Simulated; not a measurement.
# ZrTiN2 (R-3m) in the unnamed code: convergence with ecutfock ratio

Aim: find how far ecutfock ratio must go before the results for ZrTiN2 settle, at HSE06. This setting moves, with any that are tied to it; all else stays.

All numbers are computed with the unnamed code; they aren't measurements. Logs are shortened: lines on timing, memory, paths and dates and some standing lists are left out, and cuts for length are marked.

### Step 1. The structure

Symmetry: R-3m, No. 166, trigonal system. Conventional cell: a = 3.148 Å, b = 3.148 Å, c = 15.354 Å, α = 90.00°, β = 90.00°, γ = 120.00°. Zr (site symmetry -3m) is surrounded by 6 N at 2.28 Å. Around Ti (site symmetry -3m) lie 6 N at 2.17 Å. Around N (site symmetry 3m) lie 3 Ti at 2.17 Å and 3 Zr at 2.28 Å.

The cell comes from a database or a generator and needn't be the stable form of this composition.

### Step 2. With ecutfock ratio 1

The input, input.yaml:

```yaml
crystal:
  lattice:
    - [1.5739121241, 0.9086985885, 5.1181518042]
    - [-1.5739121241, 0.9086985885, 5.1181518042]
    - [0.0, -1.8173971771, 5.1181518042]
  atoms:
    - { symbol: Zr, position: [0.5, 0.5, 0.5] }
    - { symbol: Ti, position: [0.0, 0.0, 0.0] }
    - { symbol: "N", position: [0.256326, 0.256326, 0.256326] }
    - { symbol: "N", position: [0.743674, 0.743674, 0.743674] }
hamiltonian:
  xc: hse06
  pseudopotentials: { kind: paw }
kpoints:
  mp_grid: { grid: [5, 5, 5] }
scf:
  occupations: { method: cold, width: 0.1 }
  exx: { ecutfock_ratio: 1 }
output:
  forces: true
  stress: true
  eigenvalues: true
```

Potentials or basis: unnamed-code PAW.

Started as:

```sh
> dft run input.yaml --threads 2 --pin off --max-ram 5632MiB --backend cpu --events-out ev --progress --plain --runs-dir out
```

It took 25 s on 2 threads of Arm Neoverse V1, shared host; peak memory 1.1 GiB.

Results:

| Quantity | Value |
| --- | --- |
| Free energy | -7459.8024 eV |
| Pressure | -9.7 GPa |
| Largest force | 0.131 eV/Å |
| Band gap on the k mesh | none (metal or under the smearing width) |

### Step 3. With ecutfock ratio 2

input.yaml, as its differences from that of step 2:

```diff
@@ -17,3 +17,3 @@
   occupations: { method: cold, width: 0.1 }
-  exx: { ecutfock_ratio: 1 }
+  exx: { ecutfock_ratio: 2 }
 output:
```

Potentials or basis: unnamed-code PAW.

Started as:

```sh
> dft run input.yaml --threads 2 --pin off --max-ram 5632MiB --backend cpu --events-out ev --progress --plain --runs-dir out
```

Run time: 28 s. Hardware: 2 threads of Arm Neoverse V1, shared host; peak memory 1.2 GiB.

Results:

```yaml
Free_energy: -7459.8328 eV
Pressure: -9.8 GPa
Largest_force: 0.132 eV/Å
Band_gap_on_the_k_mesh: none (metal or under the smearing width)
```

### Step 4. With ecutfock ratio 3

input.yaml, as its differences from that of step 3:

```diff
@@ -17,3 +17,3 @@
   occupations: { method: cold, width: 0.1 }
-  exx: { ecutfock_ratio: 2 }
+  exx: { ecutfock_ratio: 3 }
 output:
```

Started as:

```sh
> dft run input.yaml --threads 2 --pin off --max-ram 5632MiB --backend cpu --events-out ev --progress --plain --runs-dir out
```

Wall time 30 s (2 threads of Arm Neoverse V1, shared host); peak memory 1.4 GiB.

It converged, with:

```
Free energy            : -7459.8331 eV
Pressure               : -9.8 GPa
Largest force          : 0.132 eV/Å
Band gap on the k mesh : none (metal or under the smearing width)
```

### Step 5. With ecutfock ratio 4

input.yaml, as its differences from that of step 4:

```diff
@@ -17,3 +17,3 @@
   occupations: { method: cold, width: 0.1 }
-  exx: { ecutfock_ratio: 3 }
+  exx: { ecutfock_ratio: 4 }
 output:
```

Potentials or basis: unnamed-code PAW.

Started as:

```sh
> dft run input.yaml --threads 2 --pin off --max-ram 5632MiB --backend cpu --events-out ev --progress --plain --runs-dir out
```

The log of the run:

```text
Warning: output.stress: scf.convergence.dr2_threshold = 1e-7 eV (the SCF's general default) is looser than the 4e-10 eV advised for a printed stress (1e-10 eV for each atom of the cell: 4). What an SCF threshold leaves in a stress goes as its square root, and in the free energy as the threshold itself, and one threshold admits the most on a small cell: of the crystals measured, under no hybrid functional and no lock of the moments, on runs that ended without the residual-converged pass, on stresses that held no estimate of that error, the worst erred by over 100 MPa in a component at 1e-7 eV an atom and by under 5 at 1e-10. Set scf.convergence.dr2_threshold to 4e-10 eV or tighter. The threshold is an SCF's pass mark: one that does not reach it within its budget of iterations ends unconverged, or closes short of it on a stop that the run arms, and scf.convergence.dr2_threshold's page says what that costs each kind of run
Warning: output.stress: scf.exx.energy_threshold = 1e-6 eV is looser than the 4e-8 eV advised for a stress under a hybrid functional (1e-8 eV for each atom of the cell: 4). Every SCF of the exchange loop can meet its threshold on dr2 while the loop round them stops early: no threshold on dr2 bounds what that leaves in the stress. Set scf.exx.energy_threshold to 4e-8 eV or tighter. The threshold is the loop's pass mark: a loop that does not reach it within its budget of cycles ends unconverged, and scf.exx.energy_threshold's page has the law
Warning: RAYON_NUM_THREADS=2 ignored (pool sized by the plan → 2); use --threads N
basis.fft_grid_basis auto: the FFT boxes are laid along the combinations [[1, 0, -1], [0, 1, -1], [0, 0, 1]] of the cell's own vectors, 3.148, 3.148 and 5.431 Å long. The dense box has 24×24×40 points. Along the cell's own vectors, as sized, it would have 40×40×40, 2.78 times as many. Of the 12 symmetry operations that the crystal satisfies within crystal.symmetry.tolerance (time reversal apart; of a slab, those that keep its plane) the dense box along the cell's own vectors carries 12, and the one as laid loses 8 of those. basis.fft_grid_basis: typed keeps the cell's own vectors: state it where this run's energies or levels are differenced outside the engine with another run's, or held beside a run that keeps those vectors.
Engine: dft, aarch64-unknown-linux-gnu
Pseudopotentials: kind: paw
Pseudopotential: Zr, paw, valence charge 12, recommended cutoff 420 eV (normal), Zr.paw
Pseudopotential: Ti, paw, valence charge 12, recommended cutoff 420 eV (normal), Ti.paw
Pseudopotential: N, paw, valence charge 5, recommended cutoff 420 eV (normal), N.paw
Functional definition: HSE06
  parameter a = 0.25
  parameter omega = 0.11/bohr
  exchange = pbe_x - a*pbe_x_sr(omega) + a*exact_x_sr(omega)
  correlation = pbe_c
Crystal: 4 atoms, lattice volume = 43.920 Å³
Basis set: ecut = 420 eV, 845 PW (Γ), FFT grids on a1−a3, a2−a3, a3, exchange–correlation on 48×48×80 points (8 copies of the dense FFT grid, shifted against one another)
Bands: 21, of which v1, the nominal top of the filled ones, is band 17 counted from 1 (16 counted from 0)
Symmetry: 12 space group operations
Space group: R-3m (ITA 166), of the structure as read, at distance tolerance 3.5e-5 Å
k-points: 19 of 125
Non-local potential: Zr, projectors of the file, l = 0: 3, l = 1: 2, l = 2: 2, l = 3: 2
Non-local potential: Ti, projectors of the file, l = 0: 3, l = 1: 2, l = 2: 3, l = 3: 1
Non-local potential: N, projectors of the file, l = 0: 2, l = 1: 2, l = 2: 1
PAW form: soft (Blöchl's): semilocal exchange-correlation on the pseudo side does not see the compensation charge
PAW frozen core: Zr, regenerated for the run's functional, and the local potential with it (the file was generated under x = pbe(κ = 0.804, μ = 0.2195149727645171), c = pbe(β = 0.06672455060314922))
PAW frozen core: Ti, regenerated for the run's functional, and the local potential with it (the file was generated under x = pbe(κ = 0.804, μ = 0.2195149727645171), c = pbe(β = 0.06672455060314922))
PAW frozen core: N, regenerated for the run's functional, and the local potential with it (the file was generated under x = pbe(κ = 0.804, μ = 0.2195149727645171), c = pbe(β = 0.06672455060314922))
PAW one-centre angular grid: Zr, 590 points (default); XC on 64 Gauss nodes
PAW one-centre angular grid: Ti, 590 points (default); XC on 64 Gauss nodes
PAW one-centre angular grid: N, 110 points (default); XC on 64 Gauss nodes
Initial density: superposition of atomic densities (neutral atoms: chi_scale 0, normalization atom), corrected by the library's trained network
Initial wavefunctions: pseudopotential atomic-orbital guess
Functional: x = pbe(κ = 0.804, μ = 0.2195149727645171), c = pbe(β = 0.06672455060314922), warm-up for x = pbe(κ = 0.804, μ = 0.2195149727645171) + 0.25 (exact − pbe) at short range (hse, ω = 0.20786987370883472 Å⁻¹), c = pbe(β = 0.06672455060314922); HSE06 as pw.x's `hse` composes it (authors' and Libxc's form: `xc: wpbeh`)
SCF iter   1: F=—  HF=-7458.247388 eV  |F-HF|=—  |Δ(HF+E_count)|=         —  Δρ=3.24e-3  dr2=9.31e-3  ethr=1.77e-3  ⟨swp⟩=5.0  Hψ=1631  notcnv=0
[... 32 lines left out ...]
Frozen-core exchange: fock
SCF iter   1: F=—  HF=-7459.833090 eV  |F-HF|=—  |Δ(HF+E_count)|=         —  Δρ=1.55e-4  dr2=1.05e-5  ethr=1.03e-6  ⟨swp⟩=5.1  Hψ=1105  notcnv=0
preconditioner: auto → Kerker (q_TF=auto, 2.614 Å⁻¹)  [metal: Δε(μ)=0.044 eV  Ē_g=10.016 eV  σ=0.100 eV  W_gap=0.29  n_scr=16 (ndim 8)  ℏωp=23.8 eV  f_vac=0.000  D(μ)=2.04/eV (n_scr^D=22)]
SCF iter   2: F=—  HF=-7459.833087 eV  |F-HF|=—  |Δ(HF+E_count)|=   2.58e-6  S|Δr|=    0.00e0  Δρ=4.36e-5  dr2=1.84e-6  ethr=8.36e-9  ⟨swp⟩=3.9  Hψ=1053  notcnv=0
SCF iter   3: F=—  HF=-7459.833095 eV  |F-HF|=—  |Δ(HF+E_count)|=   7.54e-6  S|Δr|=    0.00e0  Δρ=4.09e-5  dr2=5.43e-7  ethr=4.83e-10  ⟨swp⟩=5.3  Hψ=1461  notcnv=0
SCF iter   4: F=—  HF=-7459.833095 eV  |F-HF|=—  |Δ(HF+E_count)|=   1.58e-7  S|Δr|=    0.00e0  Δρ=8.42e-6  dr2=2.75e-7  ethr=4.26e-10  ⟨swp⟩=3.4  Hψ=998  notcnv=0
SCF iter   5: F=—  HF=-7459.833096 eV  |F-HF|=—  |Δ(HF+E_count)|=   1.05e-6  S|Δr|=    0.00e0  Δρ=1.68e-5  dr2=8.43e-8  ethr=5.01e-11  ⟨swp⟩=5.6  Hψ=1479  notcnv=0
SCF iter   6: F=—  HF=-7459.833096 eV  |F-HF|=—  |Δ(HF+E_count)|=   2.47e-8  S|Δr|=    0.00e0  Δρ=3.57e-6  dr2=6.21e-8  ethr=5.01e-11  ⟨swp⟩=3.4  Hψ=955  notcnv=0
SCF iter   7: F=—  HF=-7459.833096 eV  |F-HF|=—  |Δ(HF+E_count)|=   2.08e-7  S|Δr|=    0.00e0  Δρ=7.15e-6  dr2=1.88e-8  ethr=4.09e-12  ⟨swp⟩=5.9  Hψ=1491  notcnv=0
SCF iter   8: F=—  HF=-7459.833096 eV  |F-HF|=—  |Δ(HF+E_count)|=   4.13e-8  S|Δr|=    0.00e0  Δρ=3.85e-6  dr2=4.87e-9  ethr=4.09e-12  ⟨swp⟩=5.4  Hψ=1366  notcnv=0  defer=1
SCF iter   9: F=-7459.833096 eV  HF=-7459.833096 eV  |F-HF|=3.26e-10  |Δ(HF+E_count)|=   1.16e-8  S|Δr|=    0.00e0  Δρ=6.88e-7  dr2=4.17e-10  ethr=3.79e-12  ⟨swp⟩=5.3  Hψ=1256  notcnv=0  defer=1
SCF 3 converged in 9 iterations: F = -7459.833096 eV  dr2 = 4.17e-10
  Residual-converged pass: ⟨swp⟩=3.0  Hψ=921  notcnv=0  max |occ|·‖R‖ = 2.5e-7 eV (tolerance 2.7e-7 eV)  dr2=4.19e-10  dr2_onsite=1.19e-11  max |Δocc| = 7.8e-13
hybrid outer 2: dexx = +1.491e-5 eV, tail = 4.64e-8 eV, Δε = 4.97e-3 eV (about 1.31e-4 eV left of the loop's levels), ΔF = 5.45e-3 eV/Å (tail 8.76e-4)
hybrid SCF converged: 2 outer / 17 inner (+8 warm-up), last move |dexx| = 1.49e-5 eV, tail = 4.64e-8 eV
Stability not checked: this state was not tested for a lower state beside it, because the functional holds exact exchange (a hybrid, or Hartree-Fock), whose exchange loop this test does not read (fock_operator; see scf.lower_state_search)
Free energy (F): -7459.833096 eV
Frozen-core exchange: fock
Harris-Foulkes:  -7459.833096 eV  (|F-HF|=3.26e-10)
Internal energy: -7459.828236 eV  (E = F + TS)
E sigma→0 (E₀):  -7459.831476 eV
Entropy (-TS):   -0.004860 eV (-1.215 meV/atom)
Fermi energy:    17.398396 eV
--- Per-component energies (eV) ---
  E_band       = -197.699097
  E_kinetic    = 870.785940
  E_local      = -1442.895606  (includes V_loc(G=0)·N_el)
  E_nonlocal   = 168.297284
  E_hartree    = 512.480264
  E_xc         = -308.866061
  E_vxc        = -376.321109  (∫ρ·V_xc dr)
  E_exx        = -98.117362  (= α·E_x^exact, valence–valence)
  E_paw        = -4230.634802  (= ΣΔE_a)
  E_vpaw       = -246.291916  (= ΣTr[D̂ρ^β])
  E_aug_tail   = 0.000302  (compensation charges beyond the density's cutoff)
  E_ewald      = -2930.267866
  E_core_change = -0.610331  (= ΣΔE_core)
  E_smearing   = -0.004860  (= −TS)
  E_closure    = 0.000000  (closes the sum)
  Σ components = -7459.833096   (vs F -7459.833096, Δ=9.09e-13)
--- Forces (eV/Å), atoms counted from 1 ---
  atom   1  Zr    -0.00000000     0.00000000    -0.00000000
  atom   2  Ti     0.00000000    -0.00000000    -0.00000000
  atom   3  N     -0.00000000     0.00000000    -0.13233057
  atom   4  N      0.00000000    -0.00000000     0.13233057
  max |Σ_I F_I| component: 2.78e-17 eV/Å
--- Stress (GPa, compression-positive) ---
       -9.608516       0.000000      -0.000000
        0.000000      -9.608516       0.000000
       -0.000000       0.000000     -10.061147
  P = ⅓ Tr σ = -9.7594 GPa (-97.594 kbar)
--- Band table (eV; the first three rows and the last of 19) ---
  k-point 0: bands = ["-45.7872", "-36.0314", "-20.4712", "-20.2789", "-20.2789", "-13.0012", "-12.2505", "-12.2505", "-1.6879", "0.9117", "8.1759", "10.6775", "10.6775", "14.1638", "14.1638", "14.2503", "16.7783", "16.8033", "16.8033", "18.5907", "18.5907"]
  k-point 1: bands = ["-45.7737", "-35.9819", "-20.4415", "-20.4002", "-20.3056", "-12.9082", "-12.6970", "-12.3392", "-1.0180", "0.4921", "9.0665", "10.9454", "11.0063", "11.4390", "12.9147", "13.0710", "16.4543", "18.2310", "18.3252", "18.8775", "19.4456"]
  k-point 2: bands = ["-45.7518", "-35.9006", "-20.5923", "-20.3915", "-20.3481", "-13.3584", "-12.7417", "-12.4780", "-0.2710", "0.2806", "9.5041", "9.9448", "10.8572", "11.4824", "11.7596", "12.0746", "16.4208", "17.4247", "19.2663", "19.4906", "21.0681"]
  k-point 18: bands = ["-45.7736", "-35.9825", "-20.4319", "-20.4019", "-20.3059", "-12.9416", "-12.6907", "-12.3392", "-0.4956", "-0.0243", "9.7006", "10.1052", "11.2250", "11.9794", "12.5267", "12.7591", "15.5566", "18.1166", "18.4772", "19.6599", "19.7279"]
```

Wall time 31 s (2 threads of Arm Neoverse V1, shared host); peak memory 1.4 GiB.

What came out:

```yaml
Free_energy: -7459.8331 eV
Pressure: -9.8 GPa
Largest_force: 0.132 eV/Å
Band_gap_on_the_k_mesh: none (metal or under the smearing width)
```

### Step 6. Result

```csv
ecutfock ratio,"energy less the tightest run, at zero smearing (meV/atom)",SCF cycles,CPU time (s),peak memory (GiB)
1,7.68,25,47,1.1
2,0.08,25,52,1.2
3,0.00,25,56,1.4
4,0.00,25,59,1.4
```

Against the tightest run, the energy stays within 1 meV/atom from 2 on. The tightest run that finished is the yardstick and may itself not be fully converged.

Caveats: all runs use coarse meshes; the PAW data sets come from PBE, with cores solved anew for the run's functional, which leaves a small shift of forces and pressure; the thresholds are loose for stress.
